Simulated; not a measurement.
# CsI: lattice vibrations and screening, part 3 of 4

The task, for CsI: relax the cell, tighten the relaxation for response calculations, compute its response and get the zone-centre modes.

DFT PBE, scalar-relativistic, plane waves, PAW. Earlier steps stand in the parts before.

## 4. A stricter relaxation

The response runs start from a cell at rest, found with their own mesh and filling of the bands.

Contents of input.yaml:

```yaml
crystal:
  lattice:
    - [4.6424344903, 0.0, 0.0]
    - [0.0, 4.6424344903, 0.0]
    - [0.0, 0.0, 4.6424344903]
  atoms:
    - { symbol: Cs, position: [0.0, 0.0, 0.0] }
    - { symbol: I, position: [0.5, 0.5, 0.5] }
basis:
  ecutwfc: 240.0
kpoints:
  mp_grid: { grid: [6, 6, 6] }
hamiltonian:
  xc: pbe
scf:
  occupations: { method: fixed }
output:
  forces: true
  stress: true
  eigenvalues: true
relax:
  adjacent_minimum: "off"
  f_tol: 0.001
  max_steps: 60
  cell: { stress_tol: 0.01 }
```

Run with:

```console
> dft run input.yaml --threads 1 --pin off --max-ram 2560MiB --backend cpu --events-out ev --progress --plain --runs-dir out
```

The program printed:

```text
Warning: basis.ecutwfc = 240 eV is below the records' recommended 420 eV, and the density's cutoff is lower with it unless basis.ecutrho_ratio is high enough to keep the records' density cutoff: compare with a run at a higher cutoff
Warning: RAYON_NUM_THREADS=1 ignored (pool sized by the plan → 1); use --threads N
[... 9 set-up lines as earlier in the session ...]
Crystal: 2 atoms, lattice volume = 100.055 Å³
Basis set: ecut = 240 eV, 847 PW (Γ), exchange–correlation on 48×48×48 points (8 copies of the dense FFT grid, shifted against one another)
Bands: 17, of which v1, the nominal top of the filled ones, is band 13 counted from 1 (12 counted from 0)
[... 2 set-up lines as earlier in the session ...]
k-points: 20 of 216
[... 8 set-up lines as earlier in the session ...]
SCF iter   1: F=—  HF=-13185.211221 eV  |F-HF|=—  |Δ(HF+E_count)|=         —  Δρ=6.97e-3  dr2=1.93e-2  ethr=1.77e-3  ⟨swp⟩=4.4  Hψ=1488  notcnv=0  defer=35
preconditioner: auto → Resta (q_TF=auto, 2.179 Å⁻¹)  ε∞=2.7  [insulator: Δε(μ)=3.719 eV  Ē_g=10.774 eV  n_scr=18 (ndim 8)  ℏωp=13.9 eV  f_vac=0.038  ε∞_Penn≈2.7]
SCF iter   2: F=—  HF=-13185.186047 eV  |F-HF|=—  |Δ(HF+E_count)|=   2.52e-2  Δρ=2.65e-3  dr2=2.09e-3  ethr=7.44e-5  ⟨swp⟩=2.0  Hψ=805  notcnv=0  defer=35
SCF iter   3: F=—  HF=-13185.184997 eV  |F-HF|=—  |Δ(HF+E_count)|=   1.05e-3  Δρ=5.80e-4  dr2=2.18e-4  ethr=8.03e-6  ⟨swp⟩=2.0  Hψ=645  notcnv=0  defer=35
SCF iter   4: F=—  HF=-13185.185046 eV  |F-HF|=—  |Δ(HF+E_count)|=   4.98e-5  Δρ=6.71e-5  dr2=6.95e-6  ethr=8.38e-7  ⟨swp⟩=2.0  Hψ=453  notcnv=0  defer=35
SCF iter   5: F=—  HF=-13185.185144 eV  |F-HF|=—  |Δ(HF+E_count)|=   9.76e-5  Δρ=1.71e-5  dr2=1.77e-7  ethr=2.67e-8  ⟨swp⟩=2.0  Hψ=506  notcnv=0  defer=27
SCF iter   6: F=-13185.185144 eV  HF=-13185.185144 eV  |F-HF|=1.20e-8  |Δ(HF+E_count)|=   1.74e-7  Δρ=2.66e-6  dr2=1.06e-8  ethr=3.85e-10  ⟨swp⟩=7.7  Hψ=1797  notcnv=0
SCF 1 converged in 6 iterations: F = -13185.185144 eV  dr2 = 1.06e-8
relax step   1: F+E_penalty+E_count = -13185.18514418 eV  Δ(F+E_penalty+E_count) = +0.000e0 eV  max|allowed force component| = 3.116e-29 eV/Å  Δτ_max = 0.0000 Å  P = +0.030 GPa  Ω = 100.055 Å³  (6 SCF iters, dr2 threshold 1.00e-7 eV, accepted)
Crystal: 2 atoms, lattice volume = 100.142 Å³
Initial density: handed on by an earlier stage of this run
Initial wavefunctions: those handed on with the density
iter 1 solved again at ethr=6.68e-9 eV; its pass at ethr=3.10e-3 eV (dr2=1.74e-6 eV) is discarded
SCF iter   1: F=—  HF=-13185.175192 eV  |F-HF|=—  |Δ(HF+E_count)|=         —  Δρ=4.09e-5  dr2=1.55e-6  ethr=6.68e-9  ⟨swp⟩=2.0  Hψ=1738  notcnv=0
preconditioner: auto → Resta (q_TF=auto, 2.179 Å⁻¹)  ε∞=2.7  [insulator: Δε(μ)=3.716 eV  Ē_g=10.789 eV  n_scr=18 (ndim 8)  ℏωp=13.9 eV  f_vac=0.038  ε∞_Penn≈2.7]
SCF iter   2: F=—  HF=-13185.175290 eV  |F-HF|=—  |Δ(HF+E_count)|=   9.85e-5  Δρ=1.75e-5  dr2=3.68e-7  ethr=5.97e-9  ⟨swp⟩=2.4  Hψ=587  notcnv=0  defer=7
SCF iter   3: F=—  HF=-13185.175290 eV  |F-HF|=—  |Δ(HF+E_count)|=   1.76e-7  Δρ=2.74e-6  dr2=8.53e-9  ethr=1.41e-9  ⟨swp⟩=2.5  Hψ=618  notcnv=0  defer=8
SCF iter   4: F=-13185.175290 eV  HF=-13185.175290 eV  |F-HF|=8.66e-10  |Δ(HF+E_count)|=   3.43e-9  Δρ=9.46e-7  dr2=1.18e-9  ethr=8.89e-12  ⟨swp⟩=6.5  Hψ=1648  notcnv=0
SCF 2 converged in 4 iterations: F = -13185.175290 eV  dr2 = 1.18e-9
relax step   2: F+E_penalty+E_count = -13185.17529025 eV  Δ(F+E_penalty+E_count) = +9.854e-3 eV  max|allowed force component| = 7.330e-30 eV/Å  Δτ_max = 0.0000 Å  P = -0.078 GPa  Ω = 100.142 Å³  energy of the carried Pulay correction = -9.841e-3 eV  (4 SCF iters, dr2 threshold 2.31e-9 eV, rejected (line search))
Crystal: 2 atoms, lattice volume = 100.079 Å³
iter 1 solved again at ethr=3.35e-9 eV; its pass at ethr=3.10e-3 eV (dr2=8.71e-7 eV) is discarded
SCF iter   1: F=—  HF=-13185.182296 eV  |F-HF|=—  |Δ(HF+E_count)|=         —  Δρ=2.89e-5  dr2=7.97e-7  ethr=3.35e-9  ⟨swp⟩=2.0  Hψ=1738  notcnv=0
SCF iter   2: F=—  HF=-13185.182394 eV  |F-HF|=—  |Δ(HF+E_count)|=   9.85e-5  Δρ=1.25e-5  dr2=2.19e-7  ethr=3.06e-9  ⟨swp⟩=2.1  Hψ=557  notcnv=0  defer=7
SCF iter   3: F=—  HF=-13185.182394 eV  |F-HF|=—  |Δ(HF+E_count)|=   1.25e-7  Δρ=2.27e-6  dr2=5.01e-9  ethr=8.41e-10  ⟨swp⟩=2.8  Hψ=616  notcnv=0  defer=7
SCF iter   4: F=—  HF=-13185.182394 eV  |F-HF|=—  |Δ(HF+E_count)|=   1.37e-9  Δρ=7.99e-7  dr2=7.41e-10  ethr=1.93e-11  ⟨swp⟩=2.8  Hψ=473  notcnv=0  defer=7
SCF iter   5: F=—  HF=-13185.182394 eV  |F-HF|=—  |Δ(HF+E_count)|=  3.73e-10  Δρ=1.15e-7  dr2=1.48e-11  ethr=2.85e-12  ⟨swp⟩=2.0  Hψ=439  notcnv=0  defer=7
SCF iter   6: F=-13185.182394 eV  HF=-13185.182394 eV  |F-HF|=1.09e-11  |Δ(HF+E_count)|=  2.55e-11  Δρ=2.10e-8  dr2=4.74e-13  ethr=1.00e-12  ⟨swp⟩=6.1  Hψ=2079  notcnv=0
SCF 3 converged in 6 iterations: F = -13185.182394 eV  dr2 = 4.74e-13
relax step   3: F+E_penalty+E_count = -13185.18239421 eV  Δ(F+E_penalty+E_count) = +2.750e-3 eV  max|allowed force component| = 2.654e-30 eV/Å  Δτ_max = 0.0000 Å  P = +0.000 GPa  Ω = 100.079 Å³  energy of the carried Pulay correction = -2.752e-3 eV  (6 SCF iters, accepted)
[... from here on, the SCF cycles and remarks between the steps are left out ...]
relax step   4: F+E_penalty+E_count = -13185.18239421 eV  Δ(F+E_penalty+E_count) = +0.000e0 eV  max|allowed force component| = 3.238e-30 eV/Å  Δτ_max = 0.0000 Å  P = +0.031 GPa  Ω = 100.079 Å³  stress off target by 3.14e-2 GPa  SCF on the basis re-selected at this cell (its energy is not comparable with the rows above)  (9 SCF iters)
relax step   5: F+E_penalty+E_count = -13185.17954812 eV  Δ(F+E_penalty+E_count) = +2.846e-3 eV  max|allowed force component| = 2.906e-29 eV/Å  Δτ_max = 0.0000 Å  P = -0.000 GPa  Ω = 100.104 Å³  energy of the carried Pulay correction = -2.849e-3 eV  (3 SCF iters, dr2 threshold 2.46e-9 eV, accepted)
relax step   6: F+E_penalty+E_count = -13185.17954812 eV  Δ(F+E_penalty+E_count) = -1.146e-10 eV  max|allowed force component| = 3.011e-29 eV/Å  Δτ_max = 0.0000 Å  P = +0.032 GPa  Ω = 100.104 Å³  stress off target by 3.24e-2 GPa  SCF on the basis re-selected at this cell (its energy is not comparable with the rows above)  (5 SCF iters)
relax step   7: F+E_penalty+E_count = -13185.17660832 eV  Δ(F+E_penalty+E_count) = +2.940e-3 eV  max|allowed force component| = 8.842e-30 eV/Å  Δτ_max = 0.0000 Å  P = -0.000 GPa  Ω = 100.130 Å³  energy of the carried Pulay correction = -2.942e-3 eV  (3 SCF iters, dr2 threshold 2.62e-9 eV, accepted)
relax step   8: F+E_penalty+E_count = -13185.17660832 eV  Δ(F+E_penalty+E_count) = -1.201e-10 eV  max|allowed force component| = 1.272e-29 eV/Å  Δτ_max = 0.0000 Å  P = +0.033 GPa  Ω = 100.130 Å³  stress off target by 3.34e-2 GPa  SCF on the basis re-selected at this cell (its energy is not comparable with the rows above)  (5 SCF iters)
relax step   9: F+E_penalty+E_count = -13185.17356992 eV  Δ(F+E_penalty+E_count) = +3.038e-3 eV  max|allowed force component| = 1.019e-30 eV/Å  Δτ_max = 0.0000 Å  P = -0.000 GPa  Ω = 100.157 Å³  energy of the carried Pulay correction = -3.041e-3 eV  (3 SCF iters, dr2 threshold 2.79e-9 eV, accepted)
relax step  10: F+E_penalty+E_count = -13185.17356992 eV  Δ(F+E_penalty+E_count) = -1.273e-10 eV  max|allowed force component| = 5.259e-30 eV/Å  Δτ_max = 0.0000 Å  P = +0.035 GPa  Ω = 100.157 Å³  stress off target by 3.45e-2 GPa  SCF on the basis re-selected at this cell (its energy is not comparable with the rows above)  (5 SCF iters)
relax step  11: F+E_penalty+E_count = -13185.17042782 eV  Δ(F+E_penalty+E_count) = +3.142e-3 eV  max|allowed force component| = 2.229e-29 eV/Å  Δτ_max = 0.0000 Å  P = -0.000 GPa  Ω = 100.185 Å³  energy of the carried Pulay correction = -3.145e-3 eV  (3 SCF iters, dr2 threshold 2.98e-9 eV, accepted)
relax step  12: F+E_penalty+E_count = -13185.17042782 eV  Δ(F+E_penalty+E_count) = -1.419e-10 eV  max|allowed force component| = 2.077e-29 eV/Å  Δτ_max = 0.0000 Å  P = +0.036 GPa  Ω = 100.185 Å³  stress off target by 3.57e-2 GPa  SCF on the basis re-selected at this cell (its energy is not comparable with the rows above)  (5 SCF iters)
relax step  13: F+E_penalty+E_count = -13185.16717638 eV  Δ(F+E_penalty+E_count) = +3.251e-3 eV  max|allowed force component| = 6.409e-30 eV/Å  Δτ_max = 0.0000 Å  P = -0.000 GPa  Ω = 100.214 Å³  energy of the carried Pulay correction = -3.255e-3 eV  (3 SCF iters, dr2 threshold 3.19e-9 eV, accepted)
relax step  14: F+E_penalty+E_count = -13185.16717638 eV  Δ(F+E_penalty+E_count) = -1.182e-10 eV  max|allowed force component| = 8.932e-30 eV/Å  Δτ_max = 0.0000 Å  P = +0.037 GPa  Ω = 100.214 Å³  stress off target by 3.69e-2 GPa  SCF on the basis re-selected at this cell (its energy is not comparable with the rows above)  (5 SCF iters)
relax step  15: F+E_penalty+E_count = -13185.16380946 eV  Δ(F+E_penalty+E_count) = +3.367e-3 eV  max|allowed force component| = 8.940e-30 eV/Å  Δτ_max = 0.0000 Å  P = -0.000 GPa  Ω = 100.243 Å³  energy of the carried Pulay correction = -3.370e-3 eV  (3 SCF iters, dr2 threshold 3.41e-9 eV, accepted)
relax step  16: F+E_penalty+E_count = -13185.16380946 eV  Δ(F+E_penalty+E_count) = -1.291e-10 eV  max|allowed force component| = 5.259e-30 eV/Å  Δτ_max = 0.0000 Å  P = +0.038 GPa  Ω = 100.243 Å³  stress off target by 3.82e-2 GPa  SCF on the basis re-selected at this cell (its energy is not comparable with the rows above)  (5 SCF iters)
relax step  17: F+E_penalty+E_count = -13185.16032069 eV  Δ(F+E_penalty+E_count) = +3.489e-3 eV  max|allowed force component| = 5.140e-30 eV/Å  Δτ_max = 0.0000 Å  P = -0.000 GPa  Ω = 100.274 Å³  energy of the carried Pulay correction = -3.492e-3 eV  (3 SCF iters, dr2 threshold 3.66e-9 eV, accepted)
relax step  18: F+E_penalty+E_count = -13185.16032069 eV  Δ(F+E_penalty+E_count) = -1.182e-10 eV  max|allowed force component| = 7.396e-30 eV/Å  Δτ_max = 0.0000 Å  P = +0.040 GPa  Ω = 100.274 Å³  stress off target by 3.96e-2 GPa  SCF on the basis re-selected at this cell (its energy is not comparable with the rows above)  (5 SCF iters)
relax step  19: F+E_penalty+E_count = -13185.15670317 eV  Δ(F+E_penalty+E_count) = +3.618e-3 eV  max|allowed force component| = 4.224e-30 eV/Å  Δτ_max = 0.0000 Å  P = -0.000 GPa  Ω = 100.306 Å³  energy of the carried Pulay correction = -3.621e-3 eV  (3 SCF iters, dr2 threshold 3.92e-9 eV, accepted)
relax step  20: F+E_penalty+E_count = -13185.16280187 eV  Δ(F+E_penalty+E_count) = -6.099e-3 eV  max|allowed force component| = 2.252e-30 eV/Å  Δτ_max = 0.0000 Å  P = +0.034 GPa  Ω = 100.306 Å³  stress off target by 3.42e-2 GPa  SCF on the basis re-selected at this cell (its energy is not comparable with the rows above)  (6 SCF iters)
relax step  21: F+E_penalty+E_count = -13185.15968989 eV  Δ(F+E_penalty+E_count) = +3.112e-3 eV  max|allowed force component| = 5.834e-30 eV/Å  Δτ_max = 0.0000 Å  P = +0.015 GPa  Ω = 100.333 Å³  energy of the carried Pulay correction = -3.116e-3 eV  (3 SCF iters, dr2 threshold 2.92e-9 eV, accepted)
relax step  22: F+E_penalty+E_count = -13185.15731928 eV  Δ(F+E_penalty+E_count) = +2.371e-3 eV  max|allowed force component| = 2.334e-29 eV/Å  Δτ_max = 0.0000 Å  P = -0.000 GPa  Ω = 100.354 Å³  energy of the carried Pulay correction = -5.488e-3 eV  (4 SCF iters, dr2 threshold 5.44e-10 eV, accepted)
relax step  23: F+E_penalty+E_count = -13185.15731928 eV  Δ(F+E_penalty+E_count) = -3.638e-12 eV  max|allowed force component| = 1.302e-29 eV/Å  Δτ_max = 0.0000 Å  P = +0.036 GPa  Ω = 100.354 Å³  stress off target by 3.64e-2 GPa  SCF on the basis re-selected at this cell (its energy is not comparable with the rows above)  (6 SCF iters)
relax step  24: F+E_penalty+E_count = -13185.15146149 eV  Δ(F+E_penalty+E_count) = +5.858e-3 eV  max|allowed force component| = 6.541e-30 eV/Å  Δτ_max = 0.0000 Å  P = -0.028 GPa  Ω = 100.405 Å³  energy of the carried Pulay correction = -5.859e-3 eV  (3 SCF iters, dr2 threshold 3.32e-9 eV, accepted)
relax step  25: F+E_penalty+E_count = -13185.15399078 eV  Δ(F+E_penalty+E_count) = -2.529e-3 eV  max|allowed force component| = 3.977e-30 eV/Å  Δτ_max = 0.0000 Å  P = -0.000 GPa  Ω = 100.383 Å³  energy of the carried Pulay correction = -3.332e-3 eV  (3 SCF iters, dr2 threshold 1.91e-9 eV, accepted)
relax step  26: F+E_penalty+E_count = -13185.15399078 eV  Δ(F+E_penalty+E_count) = -1.673e-10 eV  max|allowed force component| = 4.306e-30 eV/Å  Δτ_max = 0.0000 Å  P = +0.038 GPa  Ω = 100.383 Å³  stress off target by 3.79e-2 GPa  SCF on the basis re-selected at this cell (its energy is not comparable with the rows above)  (7 SCF iters)
relax step  27: F+E_penalty+E_count = -13185.15052440 eV  Δ(F+E_penalty+E_count) = +3.466e-3 eV  max|allowed force component| = 4.339e-30 eV/Å  Δτ_max = 0.0000 Å  P = -0.000 GPa  Ω = 100.413 Å³  energy of the carried Pulay correction = -3.470e-3 eV  (3 SCF iters, dr2 threshold 3.58e-9 eV, accepted)
relax step  28: F+E_penalty+E_count = -13185.15052440 eV  Δ(F+E_penalty+E_count) = -1.128e-10 eV  max|allowed force component| = 8.546e-30 eV/Å  Δτ_max = 0.0000 Å  P = +0.039 GPa  Ω = 100.413 Å³  stress off target by 3.94e-2 GPa  SCF on the basis re-selected at this cell (its energy is not comparable with the rows above)  (5 SCF iters)
relax step  29: F+E_penalty+E_count = -13185.14691703 eV  Δ(F+E_penalty+E_count) = +3.607e-3 eV  max|allowed force component| = 6.640e-30 eV/Å  Δτ_max = 0.0000 Å  P = -0.000 GPa  Ω = 100.445 Å³  energy of the carried Pulay correction = -3.611e-3 eV  (3 SCF iters, dr2 threshold 3.87e-9 eV, accepted)
iter 1 solved again at ethr=2.17e-7 eV; its pass at ethr=3.10e-3 eV (dr2=5.64e-5 eV) is discarded
SCF iter   1: F=—  HF=-13185.170805 eV  |F-HF|=—  |Δ(HF+E_count)|=         —  Δρ=7.57e-5  dr2=2.75e-6  ethr=2.17e-7  ⟨swp⟩=3.0  Hψ=2348  notcnv=0  defer=37
SCF iter   2: F=—  HF=-13185.170903 eV  |F-HF|=—  |Δ(HF+E_count)|=   9.82e-5  Δρ=2.76e-5  dr2=2.85e-7  ethr=1.06e-8  ⟨swp⟩=2.0  Hψ=623  notcnv=0  defer=35
SCF iter   3: F=—  HF=-13185.170903 eV  |F-HF|=—  |Δ(HF+E_count)|=   1.58e-7  Δρ=5.58e-6  dr2=3.05e-8  ethr=1.09e-9  ⟨swp⟩=2.0  Hψ=600  notcnv=0  defer=35
SCF iter   4: F=—  HF=-13185.170903 eV  |F-HF|=—  |Δ(HF+E_count)|=   2.33e-9  Δρ=5.55e-7  dr2=2.42e-10  ethr=1.17e-10  ⟨swp⟩=2.0  Hψ=460  notcnv=0  defer=35
SCF iter   5: F=—  HF=-13185.170903 eV  |F-HF|=—  |Δ(HF+E_count)|=  1.07e-10  Δρ=6.93e-8  dr2=6.78e-12  ethr=9.32e-13 (applied; sched 1.00e-12)  ⟨swp⟩=2.0  Hψ=490  notcnv=0  defer=35
SCF iter   6: F=-13185.170903 eV  HF=-13185.170903 eV  |F-HF|=1.82e-12  |Δ(HF+E_count)|=  1.82e-12  Δρ=1.80e-8  dr2=3.31e-13  ethr=1.00e-12  ⟨swp⟩=9.9  Hψ=1863  notcnv=0
SCF 30 converged in 6 iterations: F = -13185.170903 eV  dr2 = 3.31e-13
relax step  30: F+E_penalty+E_count = -13185.17090323 eV  Δ(F+E_penalty+E_count) = -2.399e-2 eV  max|allowed force component| = 4.158e-30 eV/Å  Δτ_max = 0.0000 Å  P = +0.006 GPa  Ω = 100.445 Å³  stress off target by 5.63e-3 GPa  SCF on the basis re-selected at this cell (its energy is not comparable with the rows above)  (6 SCF iters)
basis re-selected at this cell: Δ(F+E_penalty+E_count) = -2.399e-2 eV, ΔP = +0.006 GPa vs the last step (what re-selecting the basis moved, of the pressure what is left beyond the Pulay correction that the steps carried, after the strain that the cell walked since its last selection, with what the two solves' SCF thresholds leave and, on support functions, any second-order correction that the steps lacked; it is no measure of the basis error at this ecutwfc). This SCF's stress stands 5.63e-3 GPa from its target on what of the cell is left free (relax.cell.stress_tol is 1.00e-2 GPa) and its largest allowed force component is 4.16e-30 eV/Å (relax.f_tol is 1.00e-3 eV/Å): within both
SCF converged after 6 iterations
Free energy (F): -13185.170903 eV
Harris-Foulkes:  -13185.170903 eV  (|F-HF|=1.82e-12)
Internal energy: -13185.170903 eV  (E = F + TS)
E sigma→0 (E₀):  -13185.170903 eV
Fermi energy:    3.511948 eV
--- Per-component energies (eV) ---
  E_band       = -450.042316
  E_kinetic    = 338.221508
  E_local      = -2506.375437  (includes V_loc(G=0)·N_el)
  E_nonlocal   = -63.545158
  E_hartree    = 1239.984261
  E_xc         = -303.930461
  E_vxc        = -256.961512  (∫ρ·V_xc dr)
  E_paw        = -9883.454194  (= ΣΔE_a)
  E_vpaw       = -441.352643  (= ΣTr[D̂ρ^β])
  E_aug_tail   = 0.002401  (compensation charges beyond the density's cutoff)
  E_ewald      = -2006.073824
  E_smearing   = -0.000000  (= −TS)
  E_closure    = 0.000000  (closes the sum)
  Σ components = -13185.170903   (vs F -13185.170903, Δ=0.00e0)
--- Forces (eV/Å), atoms counted from 1 ---
  atom   1  Cs    -0.00000000     0.00000000    -0.00000000
  atom   2  I      0.00000000     0.00000000     0.00000000
  max |Σ_I F_I| component: 8.51e-30 eV/Å
--- Stress (GPa, compression-positive) ---
        0.005631       0.000000      -0.000000
        0.000000       0.005631       0.000000
       -0.000000       0.000000       0.005631
  P = ⅓ Tr σ = 0.0056 GPa (0.056 kbar)
--- Band table (eV; the first three rows and the last of 20) ---
  k-point 0: bands = ["-39.7137", "-39.7137", "-39.7137", "-39.6843", "-39.6843", "-16.9441", "-7.1122", "-3.6424", "-3.6424", "-3.6424", "3.4187", "3.4187", "3.4187", "7.2170", "7.7828", "7.7828", "11.1799"]
  k-point 1: bands = ["-39.7017", "-39.7017", "-39.6963", "-39.6934", "-39.6826", "-16.9392", "-7.1114", "-3.6801", "-3.6298", "-3.6298", "2.9966", "3.3921", "3.3921", "7.7776", "7.9394", "8.3228", "11.0922"]
  k-point 2: bands = ["-39.7293", "-39.7240", "-39.7023", "-39.7023", "-39.6987", "-16.9299", "-7.1149", "-3.7474", "-3.6047", "-3.6047", "2.3500", "3.3309", "3.3309", "8.3690", "8.9158", "9.4900", "10.9983"]
  k-point 19: bands = ["-39.7022", "-39.7022", "-39.6794", "-39.6794", "-39.6794", "-16.8902", "-6.8787", "-3.8589", "-3.8589", "-3.8589", "2.3396", "2.3396", "2.3396", "10.5445", "10.5445", "10.5445", "11.1404"]
--- Relaxed structure (17 steps of the walk, 16 accepted, 13 SCFs on fresh bases) ---
  F+E_penalty+E_count = -13185.17090323 eV   max|allowed force component| = 4.158e-30 eV/Å   (the final SCF, on the basis selected at the relaxed cell)
  cell:  # Å, volume = 100.4448 Å³
    - [4.648461146567674, 4.87501017173019e-34, 8.666684749742561e-34]
    - [4.87501017173019e-34, 4.648461146567674, -1.283953296258157e-34]
    - [8.666684749742561e-34, -1.283953296258157e-34, 4.648461146567674]
  atoms:
    - { symbol: Cs, position: [-3.4586475990712924e-47, 6.143521054884449e-47, 3.930281362581023e-49] }
    - { symbol: I, position: [0.5, 0.5, 0.5] }
```

Wall time 24 s (1 thread of Intel Xeon 6975P-C (Granite Rapids), shared host); peak memory 0.37 GiB.

Step by step:

```
step  E - E(step 1) (eV/cell)  largest force component (eV/Å)  pressure (GPa)  volume (Å³)
   1                   0.0000                          0.0000            0.03       100.05
   2                   0.0099                          0.0000           -0.08       100.14
   3                   0.0027                          0.0000            0.00       100.08
   4                   0.0027                          0.0000            0.03       100.08
   5                   0.0056                          0.0000            0.00       100.10
   6                   0.0056                          0.0000            0.03       100.10
   7                   0.0085                          0.0000            0.00       100.13
   8                   0.0085                          0.0000            0.03       100.13
   9                   0.0116                          0.0000            0.00       100.16
  10                   0.0116                          0.0000            0.03       100.16
  11                   0.0147                          0.0000            0.00       100.19
  12                   0.0147                          0.0000            0.04       100.19
  13                   0.0180                          0.0000            0.00       100.21
  14                   0.0180                          0.0000            0.04       100.21
  15                   0.0213                          0.0000            0.00       100.24
  16                   0.0213                          0.0000            0.04       100.24
  17                   0.0248                          0.0000            0.00       100.27
  18                   0.0248                          0.0000            0.04       100.27
  19                   0.0284                          0.0000            0.00       100.31
  20                   0.0223                          0.0000            0.03       100.31
  21                   0.0255                          0.0000            0.01       100.33
  22                   0.0278                          0.0000            0.00       100.35
  23                   0.0278                          0.0000            0.04       100.35
  24                   0.0337                          0.0000           -0.03       100.41
  25                   0.0312                          0.0000            0.00       100.38
  26                   0.0312                          0.0000            0.04       100.38
  27                   0.0346                          0.0000            0.00       100.41
  28                   0.0346                          0.0000            0.04       100.41
  29                   0.0382                          0.0000            0.00       100.44
  30                   0.0142                          0.0000            0.01       100.44
```

Step 1 is the start. Steps 4, 6, 8, 10, 12, 14, 16, 18 and more each repeat the geometry before them on a plane-wave basis chosen anew, so the energy can jump there without any move. Step 2 was tried and not accepted. The walk judges its steps with a correction for the finite basis (Pulay term) that this column leaves out, so accepted steps can climb here and lower ones be refused. The cutoff lies under the recommended one, as the log warns, so the cell and pressures carry a basis error.

|  | before | after | change |
| --- | --- | --- | --- |
| a (Å) | 4.642 | 4.648 | +0.1 % |
| b (Å) | 4.642 | 4.648 | +0.1 % |
| c (Å) | 4.642 | 4.648 | +0.1 % |
| volume (Å³/atom) | 50.03 | 50.22 | +0.4 % |
| shortest distance (Å) | 4.020 | 4.026 | +0.1 % |
| space group (0.01 Å) | Pm-3m | Pm-3m | same |

The run keeps the 48 symmetry operations of the start, so it could not have lowered the symmetry.

(Part 3 of 4 ends here.)
